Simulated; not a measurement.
Input deck for the program, then the block of the output on the nuclei.

The cell is a Materials Project structure (computed, not necessarily an observed phase).

```yaml
crystal:
  lattice:
    - [5.42898714, 0.0, 0.0]
    - [0.0, 5.31246054, 0.0]
    - [0.0, 0.0, 7.64691644]
  atoms:
    - { symbol: Ti, position: [0.00109045, 0.49887423, 0.50375978] }
    - { symbol: Ti, position: [0.99890955, 0.50112577, 0.00375978] }
    - { symbol: Ti, position: [0.50109045, 0.00112577, 0.50375978] }
    - { symbol: Ti, position: [0.49890955, 0.99887423, 0.00375978] }
    - { symbol: Cd, position: [0.46056743, 0.50887107, 0.75272592] }
    - { symbol: Cd, position: [0.53943257, 0.49112893, 0.25272592] }
    - { symbol: Cd, position: [0.96056743, 0.99112893, 0.75272592] }
    - { symbol: Cd, position: [0.03943257, 0.00887107, 0.25272592] }
    - { symbol: O, position: [0.21229498, 0.79568451, 0.94804491] }
    - { symbol: O, position: [0.78770502, 0.20431549, 0.44804491] }
    - { symbol: O, position: [0.71229498, 0.70431549, 0.94804491] }
    - { symbol: O, position: [0.28770502, 0.29568451, 0.44804491] }
    - { symbol: O, position: [0.19576258, 0.80138053, 0.54403474] }
    - { symbol: O, position: [0.80423742, 0.19861947, 0.04403474] }
    - { symbol: O, position: [0.69576258, 0.69861947, 0.54403474] }
    - { symbol: O, position: [0.30423742, 0.30138053, 0.04403474] }
    - { symbol: O, position: [0.47133659, 0.90857874, 0.24653365] }
    - { symbol: O, position: [0.52866341, 0.09142126, 0.74653365] }
    - { symbol: O, position: [0.97133659, 0.59142126, 0.24653365] }
    - { symbol: O, position: [0.02866341, 0.40857874, 0.74653365] }
kpoints:
  mp_grid: { grid: [4, 4, 3] }
scf:
  occupations: { method: fermi_dirac, width: 0.02 }
hamiltonian:
  xc: r2scan
  pseudopotentials: { kind: paw }
output:
  forces: true
  stress: true
  populations: true
  efg:
    quadrupole_moments_barn: { Ti: 0.247, O: -0.02558 }
    contact_densities: true
```

```sh
dft run input.yaml --threads 1 --pin off --max-ram 2560MiB --backend cpu --events-out ev --progress --plain --runs-dir out
```

Of the output, the block on the nuclei alone is shown; the set-up, the SCF iterations, energies, forces and stress are cut. One atom of each set with nearly equal values is shown.

```
--- PAW observables at the nuclei: V_zz in 10²¹ V/m², potentials from the cell's mean, atoms counted from 1 ---
  atom   1  Ti V_zz =    +0.745619   η = 0.4490   by run symmetry: allowed   C_q = +4.4532 MHz
            electrostatic potential = -2528.682348 V   contact ρ = 56730.100533 e/Å³
  atom   5  Cd V_zz =    -5.640398   η = 0.4616   by run symmetry: allowed
            electrostatic potential = -7709.150254 V   contact ρ = 1035163.929224 e/Å³
  atom   9  O  V_zz =    -0.917062   η = 0.4397   by run symmetry: allowed   C_q = +0.5672 MHz
            electrostatic potential = -627.454696 V   contact ρ = 2152.615239 e/Å³
  atom  13  O  V_zz =    -1.166620   η = 0.5070   by run symmetry: allowed   C_q = +0.7216 MHz
            electrostatic potential = -627.428740 V   contact ρ = 2152.655018 e/Å³
  atom  17  O  V_zz =    -1.500732   η = 0.5811   by run symmetry: allowed   C_q = +0.9282 MHz
            electrostatic potential = -627.370067 V   contact ρ = 2152.578458 e/Å³
```

Without spin–orbit coupling (the program notes it for Cd) the gradients can shift by some per cent, and by up to a factor of two, as the program warns.

Run time: a run of the calculation behind this (20 atoms in its input) took 84 s of wall time on one thread of Intel Xeon Platinum 8375C (Ice Lake). The host was shared, and the program was a development build.
